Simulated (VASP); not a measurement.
# GaP (F-43m) in VASP: notebook

The runs below take GaP through single point, with PBE.

All numbers are computed with VASP 6.6.1; they aren't measurements. Logs are shortened: lines on timing, memory, paths and dates and some standing lists are left out, and cuts for length are marked.

**1. Starting point**

The structure is cubic, space group F-43m (No. 216). The conventional cell has a = 5.451 Å, b = 5.451 Å, c = 5.451 Å, α = 90.00°, β = 90.00°, γ = 90.00°. Ga (site symmetry -43m) has 4 P at 2.36 Å as nearest neighbours. P (site symmetry -43m) is surrounded by 4 Ga at 2.36 Å.

**2. Single point, PBE**

INCAR reads:

```
  PREC = Accurate
  ENCUT = 400
  EDIFF = 1E-7
  ISMEAR = 0
  SIGMA = 0.05
  LREAL = F
  LASPH = T
  NELM = 100
  ALGO = Normal
  ISIF = 2
  LWAVE = F
  LCHARG = F
  GGA = PE
  ADDGRID = F
```

KPOINTS reads:

```
regular mesh
0
Gamma
  7 7 7
```

POSCAR reads:

```
GaP
1.0
    0.0000000000      2.7252500000      2.7252500000
    2.7252500000      0.0000000000      2.7252500000
    2.7252500000      2.7252500000      0.0000000000
Ga P
1 1
Direct
    0.0000000000      0.0000000000      0.0000000000
    0.7500000000      0.7500000000      0.7500000000
```

Potentials or basis: VASP PAW PBE potentials, release 64 (Ga_h, P_h).

The run is started by

```bash
cat potpaw_PBE.64/Ga_h/POTCAR potpaw_PBE.64/P_h/POTCAR > POTCAR
mpirun -np 1 vasp_std > vasp.out
```

OUTCAR:

```text
PREC = Accurate
   ENCUT = 400
   EDIFF = 1E-7
   ISMEAR = 0
   LREAL = F
   LASPH = T
   NELM = 100
   ISIF = 2
   GGA = PE

 Found     20 irreducible k-points:

 Following reciprocal coordinates:
            Coordinates               Weight
  0.000000  0.000000  0.000000      1.000000
  0.142857  0.000000  0.000000      8.000000
  0.285714  0.000000  0.000000      8.000000
  0.428571  0.000000  0.000000      8.000000
  0.142857  0.142857  0.000000      6.000000
  0.285714  0.142857  0.000000     24.000000
   k-points           NKPTS =     20   k-points in BZ     NKDIM =     20   number of bands    NBANDS=     13
   number of dos      NEDOS =    301   number of ions     NIONS =      2
   total plane-waves  NPLWV =  21952
   dimension x,y,z NGX =    28 NGY =   28 NGZ =   28
   dimension x,y,z NGXF=    56 NGYF=   56 NGZF=   56
   ions per type =               1   1
   NGX,Y,Z   is equivalent  to a cutoff of  12.08, 12.08, 12.08 a.u.
   NGXF,Y,Z  is equivalent  to a cutoff of  24.16, 24.16, 24.16 a.u.
 SYSTEM =  unknown system
   PREC   = accura    normal or accurate (medium, high low for compatibility)
   ISTART =      0    job   : 0-new  1-cont  2-samecut
   ICHARG =      2    charge: 1-file 2-atom 10-const
   ISPIN  =      1    spin polarized calculation?
   LNONCOLLINEAR =      F non collinear calculations
   LSORBIT =      F    spin-orbit coupling
   LASPH  =      T    aspherical Exc in radial PAW
   ENCUT  =  400.0 eV  29.40 Ry    5.42 a.u.   6.29  6.29  6.29*2*pi/ulx,y,z
   NELM   =    100;   NELMIN=  2; NELMDL= -5     # of ELM steps
   EDIFF  = 0.1E-06   stopping-criterion for ELM
   LREAL  =      F    real-space projection
   EDIFFG = 0.1E-05   stopping-criterion for IOM
   NSW    =      0    number of steps for IOM
   IBRION =     -1    ionic relax: 0-MD 1-quasi-New 2-CG
   NFREE  =      0    steps in history (QN), initial steepest desc. (CG)
   ISIF   =      2    stress and relaxation
   ISYM   =      2    0-nonsym 1-usesym 2-fastsym
   POTIM  = 0.5000    time-step for ionic-motion
   TEBEG  =    0.0;   TEEND  =   0.0 temperature during run
   PSTRESS=    0.0 pullay stress
   NELECT =      18.0000    total number of electrons
   NUPDOWN=      -1.0000    fix difference up-down
   EMIN   =  10.00;   EMAX   =-10.00  energy-range for DOS
   EFERMI =   0.00;   METHOD = LEGACY
   ISMEAR =     0;   SIGMA  =   0.05  broadening in eV -4-tet -1-fermi 0-gaus
   EFERMI_NEDOS =   21; number of points for ismear=-14 and -15
   IALGO  =     38    algorithm
   IMIX   =      4    mixing-type and parameters
     AMIX     =   0.40;   BMIX     =  1.00
     AMIX_MAG =   1.60;   BMIX_MAG =  1.00
  volume/ion in A,a.u.               =      20.24       136.59
  Fermi-wavevector in a.u.,A,eV,Ry     =   1.249538  2.361284 21.243377  1.561344
  Thomas-Fermi vector in A             =   2.383574
   LORBIT       =      0    0 simple, 1 ext, 2 COOP (PROOUT), +10 PAW based schemes
   GGA     = PE    functional components
   LHFCALC =     F    Hartree Fock is set to
   AEXX    =    0.0000 exact exchange contribution
   IVDW    =     0    specifies the selected vdW correction
   LEPSILON=     F    determine dielectric tensor
   LRPA    =     F    only Hartree local field effects (RPA)
 non-spin polarized calculation
 Gauss-broadening in eV      SIGMA  =   0.05
  energy-cutoff  :      400.00
  volume of cell :       40.48
 maximum number of plane-waves:       748
 NGX is ok and might be reduce to    28
   NGX = 13   NGY = 13   NGZ = 13

 number of electron      17.9999986 magnetization

 Free energy of the ion-electron system (eV)
  ---------------------------------------------------
  ext. energy  EPLUGINS =         0.00000000
  ---------------------------------------------------
  free energy    TOTEN  =        -9.10523130 eV

  energy without entropy =       -9.10523130  energy(sigma->0) =       -9.10523130

 E-fermi :   5.8392     XC(G=0):  -9.8239

 val. band max:        5.6115556621   @ k =   0.0000   0.0000   0.0000
 cond. band min:       7.2043038463   @ k =   0.4286   0.4286   0.0000
 fundamental gap:      1.5927481842
 Fermi energy:         5.8391696574

 k-point     1 :       0.0000    0.0000    0.0000
  band No.  band energies     occupation
      1      -8.9047      2.00000
      2      -8.9047      2.00000
      3      -8.9047      2.00000
      4      -8.8050      2.00000
      5      -8.8050      2.00000
      6      -6.8861      2.00000
      7       5.6116      2.00000
      8       5.6116      2.00000
      9       5.6116      2.00000
     10       7.4378      0.00000
     11       9.5015      0.00000
     12       9.5015      0.00000
     13       9.5015      0.00000

 k-point     2 :       0.1429    0.0000    0.0000
  band No.  band energies     occupation
      1      -8.9229      2.00000
      2      -8.8990      2.00000
      3      -8.8990      2.00000
      4      -8.8053      2.00000
      5      -8.8053      2.00000
      6      -6.6223      2.00000
      7       3.6585      2.00000
      8       5.3225      2.00000
      9       5.3225      2.00000
     10       8.0620      0.00000
     11       9.9364      0.00000
     12       9.9364      0.00000
     13      10.3056      0.00000

 k-point     3 :       0.2857    0.0000    0.0000
  band No.  band energies     occupation
      1      -8.9586      2.00000
      2      -8.8877      2.00000
      3      -8.8877      2.00000
      4      -8.8037      2.00000
      5      -8.8037      2.00000
      6      -5.8913      2.00000
      7       1.1359      2.00000
      8       4.8340      2.00000
      9       4.8340      2.00000
     10       7.6508      0.00000
     11      10.4153      0.00000
     12      10.4153      0.00000
     13      12.5304      0.00000

 k-point     4 :       0.4286    0.0000    0.0000
  band No.  band energies     occupation
      1      -8.9849      2.00000
      2      -8.8807      2.00000
      3      -8.8807      2.00000
      4      -8.7991      2.00000
      5      -8.7991      2.00000
      6      -5.0017      2.00000
      7      -0.7179      2.00000
      8       4.5309      2.00000
      9       4.5309      2.00000
     10       7.3278      0.00000
     11      10.3613      0.00000
     12      10.3613      0.00000
     13      13.8486      0.00000

 k-point     5 :       0.1429    0.1429    0.0000
  band No.  band energies     occupation
      1      -8.9332      2.00000
      2      -8.8916      2.00000
      3      -8.8916      2.00000
      4      -8.8104      2.00000
      5      -8.8009      2.00000
      6      -6.5348      2.00000
      7       3.7614      2.00000
      8       4.8128      2.00000
      9       4.8128      2.00000
     10       8.5410      0.00000
     11       9.2302      0.00000
     12      10.6880      0.00000
     13      10.6881      0.00000

 k-point     6 :       0.2857    0.1429    0.0000
  band No.  band energies     occupation
      1      -8.9612      2.00000
      2      -8.8823      2.00000
      3      -8.8798      2.00000
      4      -8.8141      2.00000
      5      -8.7970      2.00000
      6      -5.9560      2.00000
      7       1.8160      2.00000
      8       4.2205      2.00000
      9       4.2816      2.00000
     10       8.5016      0.00000
     11       9.6821      0.00000
     12      11.3665      0.00000
     13      11.4713      0.00000

 [... further k-points ...]

------------------------ aborting loop because EDIFF is reached ----------------------------------------

  FORCE on cell =-STRESS in cart. coord.  units (eV):
  Direction    XX          YY          ZZ          XY          YZ          ZX
  --------------------------------------------------------------------------------------
  -------------------------------------------------------------------------------------
  Total        0.2936143      0.2936143      0.2936143     -0.0000000     -0.0000000     -0.0000000
  in kB       11.6208742     11.6208742     11.6208742     -0.0000000     -0.0000000     -0.0000000
  external PRESSURE =      11.6208742 kB  Pullay stress =       0.0000000 kB

 VOLUME and BASIS-vectors are now :
 -----------------------------------------------------------------------------
  energy-cutoff  :      400.00
  volume of cell :       40.48
      direct lattice vectors                 reciprocal lattice vectors
     0.000000000  2.725250000  2.725250000    -0.183469406  0.183469406  0.183469406
     2.725250000  0.000000000  2.725250000     0.183469406 -0.183469406  0.183469406
     2.725250000  2.725250000  0.000000000     0.183469406  0.183469406 -0.183469406

 POSITION                                       TOTAL-FORCE (eV/Angst)
 -----------------------------------------------------------------------------------
      0.00000      0.00000      0.00000         0.000000     -0.000000      0.000000
      4.08788      4.08788      4.08788        -0.000000      0.000000     -0.000000
 -----------------------------------------------------------------------------------
    total drift:                                0.000006      0.000006      0.000005

  FREE ENERGIE OF THE ION-ELECTRON SYSTEM (eV)
  ---------------------------------------------------
  free  energy   TOTEN  =        -9.1052313025 eV

  energy  without entropy=       -9.1052313025  energy(sigma->0) =       -9.10523130
```

Run time: 6.9 s. Hardware: 1 thread of Intel Xeon Platinum 8488C (Sapphire Rapids), shared host; peak memory 0.14 GiB.

The run converged, but a check on its numbers failed (symmetry, net force, bounds or a known fault of this set-up), so they aren't taken as properties of the crystal.

Caveat: the cutoff lies under the usual one of these potentials, so the numbers hold a large basis-set error; an odd mesh through Γ misses points on the zone boundary, where band edges often lie.

**3. Single point, PBE**

INCAR is that of step 2.

KPOINTS is that of step 2.

POSCAR reads:

```
GaP
1.0
    0.0000000000      2.7252500000      2.7252500000
    2.7252500000      0.0000000000      2.7252500000
    2.7252500000      2.7252500000      0.0000000000
Ga P
1 1
Direct
    0.0157400000      0.0045280000      0.0066030000
    0.7279940000      0.7735060000      0.7539700000
```

Potentials or basis: VASP PAW PBE potentials, release 64 (Ga_h, P_h).

The run is started by

```bash
cat potpaw_PBE.64/Ga_h/POTCAR potpaw_PBE.64/P_h/POTCAR > POTCAR
mpirun -np 1 vasp_std > vasp.out
```

It took 38 s on 1 thread of Intel Xeon Platinum 8488C (Sapphire Rapids), shared host; peak memory 0.19 GiB.

The run converged, but a check on its numbers failed (symmetry, net force, bounds or a known fault of this set-up), so they aren't taken as properties of the crystal.

Caveat: the cutoff lies under the usual one of these potentials, so the numbers hold a large basis-set error; an odd mesh through Γ misses points on the zone boundary, where band edges often lie.

**4. Single point, PBE**

INCAR, as its differences from that of step 3:

```diff
@@ -1,3 +1,3 @@
   PREC = Accurate
-  ENCUT = 400
+  ENCUT = 800
   EDIFF = 1E-7
```

KPOINTS reads:

```
regular mesh
0
Gamma
  5 5 5
```

POSCAR reads:

```
GaP
1.0
    0.0000000000      2.7252500000      2.7252500000
    2.7252500000      0.0000000000      2.7252500000
    2.7252500000      2.7252500000      0.0000000000
Ga P
1 1
Direct
    0.0000000000      0.0000000000      0.0000000000
    0.7500000000      0.7500000000      0.7500000000
```

The run is started by

```bash
cat potpaw_PBE.64/Ga_h/POTCAR potpaw_PBE.64/P_h/POTCAR > POTCAR
mpirun -np 1 vasp_std > vasp.out
```

Run time: 8 s. Hardware: 1 thread of Intel Xeon Platinum 8488C (Sapphire Rapids), shared host; peak memory 0.2 GiB.

The run converged, but some of its settings lie outside the range that counts as converged, so its numbers aren't taken as properties of the crystal.

What came out:

* Free energy: -9.0730 eV
* Pressure: 2.6 GPa
* Band gap on the k mesh: 1.60 eV, indirect (least direct gap 1.82 eV)

Caveat: an odd mesh through Γ misses points on the zone boundary, where band edges often lie.

**5. Single point, PBE**

INCAR is that of step 4.

KPOINTS is that of step 4.

POSCAR reads:

```
GaP
1.0
    0.0000000000      2.7252500000      2.7252500000
    2.7252500000      0.0000000000      2.7252500000
    2.7252500000      2.7252500000      0.0000000000
Ga P
1 1
Direct
    0.0157400000      0.0045280000      0.0066030000
    0.7279940000      0.7735060000      0.7539700000
```

Potentials or basis: VASP PAW PBE potentials, release 64 (Ga_h, P_h).

The run is started by

```bash
cat potpaw_PBE.64/Ga_h/POTCAR potpaw_PBE.64/P_h/POTCAR > POTCAR
mpirun -np 1 vasp_std > vasp.out
```

OUTCAR:

```text
PREC = Accurate
   ENCUT = 800
   EDIFF = 1E-7
   ISMEAR = 0
   LREAL = F
   LASPH = T
   NELM = 100
   ISIF = 2
   GGA = PE

 Found     63 irreducible k-points:

 Following reciprocal coordinates:
            Coordinates               Weight
  0.000000  0.000000  0.000000      1.000000
  0.200000  0.000000  0.000000      2.000000
  0.000000  0.200000  0.000000      2.000000
  0.000000  0.000000  0.200000      2.000000
  0.200000  0.200000  0.200000      2.000000
  0.400000  0.000000  0.000000      2.000000
   k-points           NKPTS =     63   k-points in BZ     NKDIM =     63   number of bands    NBANDS=     13
   number of dos      NEDOS =    301   number of ions     NIONS =      2
   total plane-waves  NPLWV =  46656
   dimension x,y,z NGX =    36 NGY =   36 NGZ =   36
   dimension x,y,z NGXF=    72 NGYF=   72 NGZF=   72
   ions per type =               1   1
   NGX,Y,Z   is equivalent  to a cutoff of  15.53, 15.53, 15.53 a.u.
   NGXF,Y,Z  is equivalent  to a cutoff of  31.06, 31.06, 31.06 a.u.
 SYSTEM =  unknown system
   PREC   = accura    normal or accurate (medium, high low for compatibility)
   ISTART =      0    job   : 0-new  1-cont  2-samecut
   ICHARG =      2    charge: 1-file 2-atom 10-const
   ISPIN  =      1    spin polarized calculation?
[... 61 lines left out ...]
 k-point     1 :       0.0000    0.0000    0.0000
  band No.  band energies     occupation
      1      -8.9984      2.00000
      2      -8.9557      2.00000
      3      -8.9436      2.00000
      4      -8.8605      2.00000
      5      -8.8597      2.00000
      6      -6.8733      2.00000
      7       5.1639      2.00000
      8       5.7374      2.00000
      9       5.9242      2.00000
     10       7.4436      0.00000
     11       9.3389      0.00000
     12       9.4079      0.00000
     13       9.8061      0.00000
[... 66 lines left out ...]
  band No.  band energies     occupation
      1      -9.0550      2.00000
      2      -8.9239      2.00000
      3      -8.9181      2.00000
      4      -8.8564      2.00000
      5      -8.8550      2.00000
      6      -5.0547      2.00000
      7      -0.8350      2.00000
      8       4.5100      2.00000
      9       4.7529      2.00000
     10       7.6069      0.00000
     11      10.3728      0.00000
     12      10.7379      0.00000
     13      13.8620      0.00000

 [... further k-points ...]
[... 5 lines left out ...]
  --------------------------------------------------------------------------------------
  -------------------------------------------------------------------------------------
  Total        0.8725811      0.7590169      0.8654761     -0.5240784      0.4880797     -0.9209128
  in kB       34.5356263     30.0409048     34.2544201    -20.7423409     19.3175620    -36.4485328
  external PRESSURE =      32.9436504 kB  Pullay stress =       0.0000000 kB

 VOLUME and BASIS-vectors are now :
 -----------------------------------------------------------------------------
  energy-cutoff  :      800.00
  volume of cell :       40.48
      direct lattice vectors                 reciprocal lattice vectors
     0.000000000  2.725250000  2.725250000    -0.183469406  0.183469406  0.183469406
     2.725250000  0.000000000  2.725250000     0.183469406 -0.183469406  0.183469406
     2.725250000  2.725250000  0.000000000     0.183469406  0.183469406 -0.183469406

 POSITION                                       TOTAL-FORCE (eV/Angst)
 -----------------------------------------------------------------------------------
      0.03033      0.06089      0.05524         0.639419     -1.184952     -0.684350
      4.16275      4.03872      4.09196        -0.639419      1.184952      0.684350
 -----------------------------------------------------------------------------------
    total drift:                               -0.000114     -0.000003     -0.000079

  FREE ENERGIE OF THE ION-ELECTRON SYSTEM (eV)
  ---------------------------------------------------
  free  energy   TOTEN  =        -8.9802632084 eV

  energy  without entropy=       -8.9802632084  energy(sigma->0) =       -8.98026321
```

OSZICAR:

```text
N       E                     dE             d eps       ncg     rms          rms(c)
DAV:   1     0.124934802899E+03    0.12493E+03   -0.11583E+04  1638   0.218E+03
DAV:   2    -0.128380250117E+01   -0.12622E+03   -0.12242E+03  1708   0.414E+02
DAV:   3    -0.905380664155E+01   -0.77700E+01   -0.77116E+01  2131   0.105E+02
DAV:   4    -0.926476994245E+01   -0.21096E+00   -0.21084E+00  2125   0.180E+01
DAV:   5    -0.927413591982E+01   -0.93660E-02   -0.93654E-02  2364   0.332E+00    0.305E+00
DAV:   6    -0.900868995748E+01    0.26545E+00   -0.55541E-01  2105   0.174E+01    0.161E+00
DAV:   7    -0.897930496030E+01    0.29385E-01   -0.13157E-01  1963   0.301E+00    0.669E-01
DAV:   8    -0.897938411890E+01   -0.79159E-04   -0.95187E-03  1928   0.121E+00    0.198E-01
DAV:   9    -0.898008396426E+01   -0.69985E-03   -0.15426E-03  2216   0.605E-01    0.799E-02
DAV:  10    -0.898023079726E+01   -0.14683E-03   -0.13781E-04  1843   0.152E-01    0.237E-02
DAV:  11    -0.898026217749E+01   -0.31380E-04   -0.48230E-05  1953   0.694E-02    0.624E-03
DAV:  12    -0.898026327110E+01   -0.10936E-05   -0.23344E-06  2218   0.168E-02    0.217E-03
DAV:  13    -0.898026320843E+01    0.62666E-07   -0.40944E-07  1938   0.910E-03
   1 F= -.89802632E+01 E0= -.89802632E+01  d E =-.886683E-16
```

stdout:

```text
POSCAR found type information on POSCAR GaP
 POSCAR found :  2 types and       2 ions
 scaLAPACK will be used
 LDA part: xc-table for (Slater+PW92), standard interpolation
 POSCAR, INCAR and KPOINTS ok, starting setup
 FFT: planning ... GRIDC
 FFT: planning ... GRID_SOFT
 FFT: planning ... GRID
 WAVECAR not read
 entering main loop
```

Run time: 30 s. Hardware: 1 thread of Intel Xeon Platinum 8488C (Sapphire Rapids), shared host; peak memory 0.24 GiB.

These settings aren't checked as converged: the numbers below hold their error.

Results:

| Quantity | Value |
| --- | --- |
| Free energy | -8.9803 eV |
| Pressure | 3.3 GPa |
| Largest force | 1.510 eV/Å |
| Band gap on the k mesh | 1.18 eV, indirect (least direct gap 1.52 eV) |

Caveat: an odd mesh through Γ misses points on the zone boundary, where band edges often lie.

**6. Single point, PBE**

INCAR, as its differences from that of step 5:

```diff
@@ -1,3 +1,3 @@
   PREC = Accurate
-  ENCUT = 800
+  ENCUT = 900
   EDIFF = 1E-7
```

KPOINTS is that of step 5.

POSCAR reads:

```
GaP
1.0
    0.0000000000      2.7252500000      2.7252500000
    2.7252500000      0.0000000000      2.7252500000
    2.7252500000      2.7252500000      0.0000000000
Ga P
1 1
Direct
    0.0000000000      0.0000000000      0.0000000000
    0.7500000000      0.7500000000      0.7500000000
```

Potentials or basis: VASP PAW PBE potentials, release 64 (Ga_h, P_h).

The run is started by

```bash
cat potpaw_PBE.64/Ga_h/POTCAR potpaw_PBE.64/P_h/POTCAR > POTCAR
mpirun -np 1 vasp_std > vasp.out
```

Wall time 11 s (1 thread of Intel Xeon Platinum 8488C (Sapphire Rapids), shared host); peak memory 0.23 GiB.

The run converged, but some of its settings lie outside the range that counts as converged, so its numbers aren't taken as properties of the crystal.

What came out:

```
Free energy            : -9.0729 eV
Pressure               : 2.6 GPa
Band gap on the k mesh : 1.60 eV, indirect (least direct gap 1.82 eV)
```

Caveat: an odd mesh through Γ misses points on the zone boundary, where band edges often lie.
